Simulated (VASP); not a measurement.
BPO4:

```xyz
6
Lattice="-2.1660 2.1660 3.3200 2.1660 -2.1660 3.3200 2.1660 2.1660 -3.3200" Properties=species:S:1:pos:R:3 pbc="T T T"
P     0.0000    0.0000    0.0000
O     3.2057    0.5978   -0.8698
O     1.5682    1.0397    4.1898
O    -1.0397    1.5682    2.4502
O     0.5978    1.1263    0.8698
B     0.0000    2.1660    1.6600
```

| Property | Result |
| --- | --- |
| Program | VASP 6.6.1 |
| Task | relaxation of cell and atoms |
| Functional | PBE |
| Dispersion | rVV10 |
| Potentials or basis | VASP PAW PBE potentials, release 64 (P, O, B) |
| Cutoff | 600 eV |
| k mesh | 9 × 9 × 9 |
| Occupations | fermi-dirac, width 0.05 eV |
| Spin | no spin polarisation |

At the start: pressure 6.3 GPa; volume 10.38 Å³/atom.

Where does the relaxation end?

Over 8 steps the energy falls by 17.2 meV/atom and the volume is 10.67 Å³/atom (+2.7 %); space group I-4 (No. 82, to 0.05 Å).

The path:
```tsv
step	energy change (eV)	largest force (eV/Å)	pressure (GPa)	volume (Å³)
1	0.0000	1.4265	6.26	62.30
2	0.1609	2.5364	-3.66	66.03
3	-0.0941	0.3422	1.73	63.63
4	-0.0941	0.3224	1.86	63.60
5	-0.0892	0.4266	-3.23	64.80
6	-0.1002	0.1325	-0.39	64.11
7	-0.1025	0.0680	-0.19	64.05
8	-0.1033	0.0094	-0.01	64.00
```

Final structure:
```
CELL_PARAMETERS angstrom
-2.18596 2.18596 3.34842
2.18596 -2.18596 3.34842
2.18596 2.18596 -3.34842
ATOMIC_POSITIONS crystal
P 0.00000 0.00000 0.00000
O 0.01355 0.61407 0.88142
O 0.86787 0.98645 0.60052
O 0.73265 0.13213 0.11858
O 0.38593 0.26735 0.39948
B 0.75000 0.25000 0.50000
```

Timing: the VASP run behind this (6 atoms in its input) took 14 min of wall time on one MPI rank of Intel Xeon 6975P-C (Granite Rapids). Launch command: `mpirun -np 1 vasp_std > vasp.out`. The host was shared with other jobs.
